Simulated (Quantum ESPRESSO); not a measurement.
**HfS2: zone-centre phonons under several settings**

```xyz
3
Lattice="3.6397 0.0000 0.0000 -1.8198 3.1520 0.0000 0.0000 0.0000 6.0556" Properties=species:S:1:pos:R:3 pbc="T T T"
Hf    0.0000    0.0000    0.0000
S     0.0000    2.1014    1.4294
S     1.8198    1.0507    4.6262
```

The cell is a database's computed one.

All runs used Quantum ESPRESSO 7.5; potentials PseudoDojo 0.4.1 SR PBE standard; k mesh 6 × 6 × 4, shifted; no spin polarisation; cutoff 789 eV; occupations smeared at first, fixed for the response.

```csv
level,geometry,volume (Å³/atom),pressure (GPa),lowest optical mode without the field (cm⁻¹),highest optical mode without the field (cm⁻¹),sum of the Born charges (e)
BLYP,"given cell, atoms relaxed",23.16,?,?,?,?
vdW-DF-cx,relaxed cell,21.83,0.0,142,327,-0.27
```

Q: What stands in the row left open?

A: Pressure 3.7 GPa; lowest optical mode without the field 128 cm⁻¹; highest optical mode without the field 326 cm⁻¹; sum of the Born charges -0.23 e.

Caveats: the potentials were made for another functional, which shifts forces and pressure; the cell is more than 3 GPa from zero pressure, which shifts response properties (some runs); this functional lacks dispersion, which binds the layers, so the pressure and a relaxed spacing across them are unreliable (some runs).

For the row left open. Caveat: the mesh is thin for the dielectric tensor, Born charges and intensities, which usually come out too large; the potentials were made for another functional, which shifts forces and pressure; the cell is more than 3 GPa from zero pressure, which shifts response properties; the Born charges break their sum rule by 0.23 e, a sign of too thin a mesh; this functional lacks dispersion, which binds the layers, so the pressure and a relaxed spacing across them are unreliable.

Wall-clock times: BLYP phonon run, 10 min; vdW-DF-cx phonon run, 19 min. They ran on one thread of Intel Xeon Platinum 8488C (Sapphire Rapids). The times give a sense of scale, and aren't a controlled comparison. The hosts were shared with other jobs, which can slow a run.
